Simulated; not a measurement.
# Sensitivity of the gradients in Cd5B3ClO9 to the input

This input was run with an electronic-structure code:

```yaml
crystal:
  lattice:
    - [4.086, -8.0305, 0.0]
    - [4.086, 8.0305, 0.0]
    - [-0.5610688069, 0.0, 3.4284942182]
  atoms:
    - { symbol: Cd, position: [0.98952, 0.73328, 0.5692] }
    - { symbol: Cd, position: [0.73328, 0.98952, 0.5692] }
    - { symbol: Cd, position: [0.31109, 0.66231, 0.91154] }
    - { symbol: Cd, position: [0.66231, 0.31109, 0.91154] }
    - { symbol: Cd, position: [0.28934, 0.28934, 0.31388] }
    - { symbol: B, position: [0.6225, 0.6225, 0.978] }
    - { symbol: B, position: [0.9699, 0.3675, 0.3378] }
    - { symbol: B, position: [0.3675, 0.9699, 0.3378] }
    - { symbol: Cl, position: [0.0512, 0.0512, 0.7082] }
    - { symbol: O, position: [0.7765, 0.6253, 0.0207] }
    - { symbol: O, position: [0.6253, 0.7765, 0.0207] }
    - { symbol: O, position: [0.451, 0.451, 0.8758] }
    - { symbol: O, position: [0.1615, 0.4567, 0.3494] }
    - { symbol: O, position: [0.4567, 0.1615, 0.3494] }
    - { symbol: O, position: [0.1959, 0.8367, 0.1258] }
    - { symbol: O, position: [0.8367, 0.1959, 0.1258] }
    - { symbol: O, position: [0.9094, 0.4528, 0.5448] }
    - { symbol: O, position: [0.4528, 0.9094, 0.5448] }
kpoints:
  mp_grid: { grid: [4, 4, 7] }
scf:
  occupations: { method: fermi_dirac, width: 0.1 }
  algorithm: density_mixing
hamiltonian:
  xc: pbe
  pseudopotentials: { kind: paw }
output:
  forces: true
  stress: true
  populations: true
  efg:
    quadrupole_moments_barn: { B: 0.04059, Cl: -0.08112, O: -0.02558 }
    contact_densities: true
```

It converged. Of its output the block on the nuclei alone is shown, without the SCF iterations, energies, forces and stress (one atom of each set):

```
--- PAW observables at the nuclei: V_zz in 10²¹ V/m², potentials from the cell's mean, atoms counted from 1 ---
  atom   1  Cd V_zz =    +4.354997   η = 0.4342   by run symmetry: allowed
            electrostatic potential = -7706.842486 V   contact ρ = 1035852.312263 e/Å³
  atom   3  Cd V_zz =    +4.284924   η = 0.4356   by run symmetry: allowed
            electrostatic potential = -7706.553175 V   contact ρ = 1035852.749426 e/Å³
  atom   5  Cd V_zz =    -4.890146   η = 0.0916   by run symmetry: allowed
            electrostatic potential = -7706.555538 V   contact ρ = 1035856.604837 e/Å³
  atom   6  B  V_zz =    +2.642998   η = 0.1326   by run symmetry: allowed   C_q = +2.5940 MHz
            electrostatic potential = -325.940074 V   contact ρ = 486.701485 e/Å³
  atom   7  B  V_zz =    +2.620842   η = 0.1067   by run symmetry: allowed   C_q = +2.5723 MHz
            electrostatic potential = -325.867006 V   contact ρ = 486.636795 e/Å³
  atom   9  Cl V_zz =    +4.801307   η = 0.5464   by run symmetry: allowed   C_q = -9.4176 MHz
            electrostatic potential = -1778.274783 V   contact ρ = 24095.494909 e/Å³
  atom  10  O  V_zz =    -5.003103   η = 0.6675   by run symmetry: allowed   C_q = +3.0945 MHz
            electrostatic potential = -624.470590 V   contact ρ = 2156.140204 e/Å³
  atom  12  O  V_zz =    -8.279164   η = 0.2845   by run symmetry: allowed   C_q = +5.1208 MHz
            electrostatic potential = -624.521198 V   contact ρ = 2155.735822 e/Å³
  atom  13  O  V_zz =    +4.553612   η = 0.9605   by run symmetry: allowed   C_q = -2.8165 MHz
            electrostatic potential = -624.277411 V   contact ρ = 2156.440855 e/Å³
  atom  15  O  V_zz =    -7.401335   η = 0.3798   by run symmetry: allowed   C_q = +4.5779 MHz
            electrostatic potential = -624.672353 V   contact ρ = 2156.166600 e/Å³
  atom  17  O  V_zz =    -5.246828   η = 0.8327   by run symmetry: allowed   C_q = +3.2453 MHz
            electrostatic potential = -624.675831 V   contact ρ = 2156.122521 e/Å³
```

Task: Can these gradients be trusted, and how do they compare with a run on standard settings?

Result: They agree with the standard run. Against the standard input the change is `scf.algorithm`: not typed → density_mixing; `scf.occupations.width`: 0.02 → 0.1. A site carries the number of its first atom; V_zz in 10²¹ V/m².

```json
{"site": "Cd1", "V_zz standard": "4.35", "η standard": "0.43", "V_zz here": "4.35", "η here": "0.43"}
{"site": "Cd3", "V_zz standard": "4.28", "η standard": "0.44", "V_zz here": "4.28", "η here": "0.44"}
{"site": "Cd5", "V_zz standard": "-4.89", "η standard": "0.09", "V_zz here": "-4.89", "η here": "0.09"}
{"site": "B6", "V_zz standard": "2.64", "η standard": "0.13", "V_zz here": "2.64", "η here": "0.13"}
{"site": "B7", "V_zz standard": "2.62", "η standard": "0.11", "V_zz here": "2.62", "η here": "0.11"}
{"site": "Cl", "V_zz standard": "4.80", "η standard": "0.55", "V_zz here": "4.80", "η here": "0.55"}
{"site": "O10", "V_zz standard": "-5.00", "η standard": "0.67", "V_zz here": "-5.00", "η here": "0.67"}
{"site": "O12", "V_zz standard": "-8.28", "η standard": "0.28", "V_zz here": "-8.28", "η here": "0.28"}
{"site": "O13", "V_zz standard": "4.55", "η standard": "0.96", "V_zz here": "4.55", "η here": "0.96"}
{"site": "O15", "V_zz standard": "-7.40", "η standard": "0.38", "V_zz here": "-7.40", "η here": "0.38"}
{"site": "O17", "V_zz standard": "-5.25", "η standard": "0.83", "V_zz here": "-5.25", "η here": "0.83"}
```

All printed values agree. The gap of 2.0 eV is far wider than the smearing, so the levels stay full or empty whatever the smearing's form; with a small gap this would fail. SCF iterations: 8 and 8.

On the reference run: At this cell the PBE pressure is 6 GPa, so with PBE the cell would grow if it were relaxed. The largest force is 0.6 eV/Å, so the atoms aren't at the calculated equilibrium and relaxing them would move these values. Without spin–orbit coupling (the program notes it for Cd) the gradients can shift by some per cent, and by up to a factor of two, as the program warns.

Run times: of two timed runs behind this (inputs of 18 atoms), the shorter needed 1.8 min of wall time and the longer 2 min, on one thread of Intel Xeon Platinum 8375C (Ice Lake). Launch command: `dft run input.yaml --threads 1 --pin off --max-ram 3072MiB --backend cpu --events-out ev --progress --plain --runs-dir out`. The hosts were shared, and the program was a development build.
